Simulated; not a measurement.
MgB2:

```
CELL_PARAMETERS angstrom
3.08500 0.00000 0.00000
-1.54250 2.67169 0.00000
0.00000 0.00000 3.52300
ATOMIC_POSITIONS crystal
Mg 0.00000 0.00000 0.00000
B 0.66667 0.33333 0.50000
B 0.33333 0.66667 0.50000
```

Below is the output of the program for this cell. Logs are shortened: lines on timing, memory, paths and dates and some standing lists are left out, and cuts for length are marked.

```text
Warning: RAYON_NUM_THREADS=2 ignored (pool sized by the plan → 2); use --threads N
Engine: dft, aarch64-unknown-linux-gnu
Pseudopotentials: kind: paw
Pseudopotential: Mg, paw, valence charge 10, recommended cutoff 420 eV (normal), Mg.paw
Pseudopotential: B, paw, valence charge 3, recommended cutoff 420 eV (normal), B.paw
Functional definition: PBE
  parameter kappa = 0.804
  parameter beta = 0.06672455060314922
  exchange = pbe_x(kappa = kappa, mu = beta*pi^2/3)
  correlation = pbe_c(beta = beta)
Crystal: 3 atoms, lattice volume = 29.037 Å³
Basis set: ecut = 420 eV, 563 PW (Γ), exchange–correlation on 48×48×48 points (8 copies of the dense FFT grid, shifted against one another)
Bands: 12, of which v1, the nominal top of the filled ones, is band 8 counted from 1 (7 counted from 0)
Symmetry: 24 space group operations
Space group: P6/mmm (ITA 191), of the structure as read, at distance tolerance 3.1e-5 Å
k-points: 70 of 800
Non-local potential: Mg, projectors of the file, l = 0: 3, l = 1: 2, l = 2: 1
Non-local potential: B, projectors of the file, l = 0: 2, l = 1: 2, l = 2: 1
PAW form: soft (Blöchl's): semilocal exchange-correlation on the pseudo side does not see the compensation charge
PAW one-centre angular grid: Mg, 110 points (default); XC on 64 Gauss nodes
PAW one-centre angular grid: B, 110 points (default); XC on 64 Gauss nodes
Initial density: superposition of atomic densities (neutral atoms: chi_scale 0, normalization atom), corrected by the library's trained network
Initial wavefunctions: pseudopotential atomic-orbital guess
Functional: x = pbe(κ = 0.804, μ = 0.2195149727645171), c = pbe(β = 0.06672455060314922)
SCF iter   1: F=—  HF=-2236.022288 eV  |F-HF|=—  |Δ(HF+E_count)|=         —  Δρ=1.57e-3  dr2=4.91e-4  ethr=1.77e-3  ⟨swp⟩=5.2  Hψ=4556  notcnv=0
preconditioner: auto → none  [metal: Δε(μ)=0.041 eV  Ē_g=11.149 eV  σ=0.050 eV  W_gap=0.20  n_scr=8 (ndim 8)  ℏωp=19.5 eV  f_vac=0.000  D(μ)=0.73/eV (n_scr^D=2)  sad-step TF]
SCF iter   2: F=—  HF=-2236.023074 eV  |F-HF|=—  |Δ(HF+E_count)|=   7.86e-4  Δρ=9.16e-4  dr2=1.72e-4  ethr=3.07e-6  ⟨swp⟩=2.1  Hψ=1798  notcnv=0
SCF iter   3: F=—  HF=-2236.023095 eV  |F-HF|=—  |Δ(HF+E_count)|=   2.11e-5  Δρ=3.09e-4  dr2=8.84e-6  ethr=1.07e-6  ⟨swp⟩=2.0  Hψ=1279  notcnv=0
SCF iter   4: F=—  HF=-2236.023112 eV  |F-HF|=—  |Δ(HF+E_count)|=   1.65e-5  Δρ=1.06e-4  dr2=1.51e-6  ethr=5.53e-8  ⟨swp⟩=2.2  Hψ=1334  notcnv=0
SCF iter   5: F=—  HF=-2236.023111 eV  |F-HF|=—  |Δ(HF+E_count)|=   8.90e-7  Δρ=4.15e-5  dr2=1.43e-7  ethr=9.46e-9  ⟨swp⟩=2.2  Hψ=1314  notcnv=0
SCF iter   6: F=-2236.023111 eV  HF=-2236.023111 eV  |F-HF|=4.39e-8  |Δ(HF+E_count)|=   8.34e-8  Δρ=1.47e-5  dr2=2.38e-8  ethr=6.25e-10  ⟨swp⟩=8.9  Hψ=5673  notcnv=0
SCF 1 converged in 6 iterations: F = -2236.023111 eV  dr2 = 2.38e-8
[... 80 lines left out ...]
Harris-Foulkes:  -2235.675575 eV  (|F-HF|=1.36e-12)
Internal energy: -2235.670678 eV  (E = F + TS)
E sigma→0 (E₀):  -2235.673127 eV
Entropy (-TS):   -0.004898 eV (-1.633 meV/atom)
Fermi energy:    11.200962 eV
--- Per-component energies (eV) ---
  E_band       = -262.015373
  E_kinetic    = 182.546573
  E_local      = -1445.865424  (includes V_loc(G=0)·N_el)
  E_nonlocal   = 118.827099
  E_hartree    = 515.979461
  E_xc         = -97.239916
  E_vxc        = -118.972363  (∫ρ·V_xc dr)
  E_paw        = -448.440572  (= ΣΔE_a)
  E_vpaw       = -30.510207  (= ΣTr[D̂ρ^β])
  E_aug_tail   = -0.000004  (compensation charges beyond the density's cutoff)
  E_ewald      = -1061.477895
  E_smearing   = -0.004898  (= −TS)
  E_closure    = 0.000000  (closes the sum)
  Σ components = -2235.675575   (vs F -2235.675575, Δ=0.00e0)
--- Forces (eV/Å), atoms counted from 1 ---
  atom   1  Mg     0.00000000     0.00000000     0.00000000
  atom   2  B     -0.00000000    -0.00000000     0.00000000
  atom   3  B      0.00000000     0.00000000     0.00000000
  max |Σ_I F_I| component: 9.25e-18 eV/Å
--- Stress (GPa, compression-positive) ---
       29.996465       0.000000       0.000000
        0.000000      29.996465       0.000000
        0.000000       0.000000      29.997556
  P = ⅓ Tr σ = 29.9968 GPa (299.968 kbar)
--- Band table (eV; the first three rows and the last of 70) ---
  k-point 0: bands = ["-63.5513", "-30.2942", "-30.2863", "-30.2863", "-2.2456", "8.3325", "11.4321", "11.4321", "13.8248", "17.8055", "17.8055", "20.3997"]
  k-point 1: bands = ["-63.5512", "-30.2972", "-30.2860", "-30.2860", "-2.0780", "7.2334", "11.5042", "11.5042", "15.2843", "17.8463", "17.8463", "20.2570"]
  k-point 2: bands = ["-63.5509", "-30.3045", "-30.2855", "-30.2855", "-1.6020", "5.3555", "11.6886", "11.6886", "17.9499", "17.9499", "18.2353", "19.9717"]
  k-point 69: bands = ["-63.5434", "-30.3362", "-30.3236", "-30.3010", "3.7585", "5.0745", "5.7739", "8.0380", "9.5163", "15.8481", "23.0516", "23.8430"]
--- Relaxed structure (7 steps of the walk, 7 accepted, 2 SCFs on fresh bases) ---
  F+E_penalty+E_count = -2235.67557535 eV   max|allowed force component| = 2.467e-17 eV/Å   (the final SCF, on the basis selected at the relaxed cell)
  cell:  # Å, volume = 24.6438 Å³
    - [2.9565162077778404, 0.0, 0.0]
    - [-1.4782581038889202, 2.5604181426360415, 0.0]
    - [0.0, 0.0, 3.2554902766143408]
  atoms:
    - { symbol: Mg, position: [-5.615592848038607e-34, -1.3466181803597033e-34, 0.0] }
    - { symbol: B, position: [0.6666666666666666, 0.3333333333333333, 0.49999999999999994] }
    - { symbol: B, position: [0.3333333333333333, 0.6666666666666666, 0.49999999999999994] }
```

Question: What input gives this log?

Answer: Relaxation of cell and atoms with PBE, no spin polarisation. The files as run (others can give the same):

input.yaml
```yaml
crystal:
  lattice:
    - [3.085, 0.0, 0.0]
    - [-1.5425, 2.6716883707, 0.0]
    - [0.0, 0.0, 3.523]
  atoms:
    - { symbol: Mg, position: [0.0, 0.0, 0.0] }
    - { symbol: B, position: [0.6666666667, 0.3333333333, 0.5] }
    - { symbol: B, position: [0.3333333333, 0.6666666667, 0.5] }
hamiltonian:
  xc: pbe
  pseudopotentials: { kind: paw }
kpoints:
  mp_grid: { grid: [10, 10, 8] }
scf:
  occupations: { method: fermi_dirac, width: 0.05 }
output:
  forces: true
  stress: true
  eigenvalues: true
  write_density: true
  write_potential: true
  elf: true
  volumetric_format: npy
relax:
  f_tol: 0.01
  max_steps: 40
  cell: { stress_tol: 0.05, p_target: 30.0 }
```

Potentials or basis: built-in PAW.
Run with:
```sh
$ dft run input.yaml --threads 2 --pin off --max-ram 5632MiB --backend cpu --events-out ev --progress --plain --runs-dir out
```

Caveat: the volume moved by over 15 %; the plane-wave basis is chosen anew once the cell has moved, so the energies of steps on either side of that aren't comparable.

Time and hardware: the PBE cell relaxation behind this (3 atoms in its input) took 7.9 s of wall time on 2 threads of Arm Neoverse V1, with a peak memory of 0.31 GiB. The host was shared with other jobs. The program was a development build.
